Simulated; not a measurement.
Runs of the program on SiB6. Symmetry: Pm-3m, No. 221, cubic system. The conventional cell has a = 4.130 Å, b = 4.130 Å, c = 4.130 Å, α = 90.00°, β = 90.00°, γ = 90.00°. Si (site symmetry m-3m) has 24 B at 3.05 Å as nearest neighbours. B (site symmetry 4mm) is surrounded by 5 B at 1.69 to 1.73 Å.

```tsv
task	level	potentials or basis	cell	cutoff (eV)	smearing	points for each segment of the path	gap on the mesh (eV)	pressure (GPa)	largest force (eV/Å)
single point	PBEsol	built-in PAW	as given	420	gaussian 0.05 eV	-	0.48	1.7	2.62
band structure	PBEsol+D3(BJ)	built-in PAW	as given	420	gaussian 0.05 eV	10	0.48	-1.0	2.62
atomic charges	r2SCAN	built-in PAW	another cell of the same crystal, with 7 atoms	500	gaussian 0.01 eV	-	(c)	3.6	2.64
density of states	PBEsol+D3(BJ)+ATM	built-in PAW	as given	420	fixed	-	0.48	-0.6	2.62
single point	PBE	built-in PAW	as given	420	fermi-dirac 0.05 eV	-	0.50	4.0	2.67
density of states	RPBE+D3(BJ)	built-in PAW	atoms moved at random, drawn with an rms of 0.05 Å	420	fermi-dirac 0.02 eV	-	(a)	(b)	3.50
single point	PBE	built-in PAW	as given	420	gaussian 0.02 eV	-	0.50	4.0	2.67
```

Alike in all rows: no spin polarisation; k mesh 7 × 7 × 7.

Q: Estimate the missing entries.

A: (a) 0.23; (b) -9.1; (c) 0.55.

Caveats: odd divisions of the mesh miss points on the zone boundary, where band edges often lie, so the gap on the mesh can be too wide (some runs); forces of over 1 eV/Å show positions far from the minimum, so gaps and moduli don't describe the material at rest (some runs); the PAW data sets come from PBE, with cores solved anew for the run's functional, which leaves a small shift of forces and pressure (some runs); the k mesh misses the band edges, so the gap on the mesh is wider than the one along the path (some runs); the potentials were made for another functional, which shifts forces and pressure (some runs).

Not every run made on this cell is shown here.

Run times: 7 timed runs behind this (inputs of 7 atoms) took 0.47 to 29 s of wall time each (median 1.5 s), on 4 threads of various Arm Neoverse processors. Of these: PBEsol single point, 0.48 s; PBE single point (2 runs), 0.47 to 1.5 s each; PBEsol+D3(BJ) band structure, 1.2 s. Launch command of the longest: `dft run input.yaml --threads 4 --pin off --max-ram 11264MiB --backend cpu --events-out ev --progress --plain --runs-dir out`. This isn't a like-for-like benchmark. The hosts were shared, and the program was a development build.
